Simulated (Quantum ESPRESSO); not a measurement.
# TlCl under changes of volume

One of the cells (28.179 Å³/atom); the others are scaled copies at fixed shape and fractional positions:

```
Tl Cl
1.0
     3.83400    0.00000    0.00000
     0.00000    3.83400    0.00000
     0.00000    0.00000    3.83400
Tl Cl
1 1
Direct
  0.00000 0.00000 0.00000
  0.50000 0.50000 0.50000
```

| Quantity | Value |
| --- | --- |
| Program | Quantum ESPRESSO 7.5 |
| Functional | LDA |
| Potentials or basis | GBRV 1.5 LDA |
| Cutoff | 612 eV |
| Density cutoff | 4898 eV |
| k mesh | 7 × 7 × 7 |
| Occupations | fermi-dirac, width 0.05 eV |
| Spin | no spin polarisation |

```csv
volume (Å³/atom),energy over the lowest point (meV/atom),pressure (GPa),gap on the mesh (eV)
26.488,0.00,-1.8,2.28
27.052,6.91,-2.4,2.31
27.615,15.80,-2.9,2.33
28.179,26.27,-3.3,2.35
28.743,?,?,?
29.306,51.26,-4.0,2.40
29.870,65.43,-4.3,2.42
```

Task: What does the run at 28.743 Å³/atom give?

Result: Energy over the lowest point 38.13 meV/atom; pressure -3.7 GPa; gap on the mesh 2.37 eV.

Worked out: A Birch-Murnaghan fit of order 3 (a polynomial in V^(-2/3)) to the other rows has no minimum within the range. It gives 38.18 meV/atom at 28.743 Å³/atom, against the run's 38.13, and -dE/dV = -3.6 GPa, against -3.7. A straight line through the other rows of the gap, of slope 1.15 eV per unit of ln V (its deformation potential), gives 2.38 eV, against the run's 2.37.

Energies are extrapolated to zero smearing.

Caveats: spin-orbit coupling is left out, which as a rule narrows the gap of such compounds by several tenths of an eV; an odd mesh through Γ misses points on the zone boundary, where band edges often lie.

Cost: 7 timed runs behind this (LDA single point; inputs of 2 atoms) took 7 to 8.1 s of wall time each (median 7.4 s), on 2 MPI ranks of Intel Xeon 6975P-C (Granite Rapids). Launch command: `OMP_NUM_THREADS=1 mpirun -n 2 pw.x -nk 2 -in pw.in > pw.out`. The hosts were shared with other jobs.
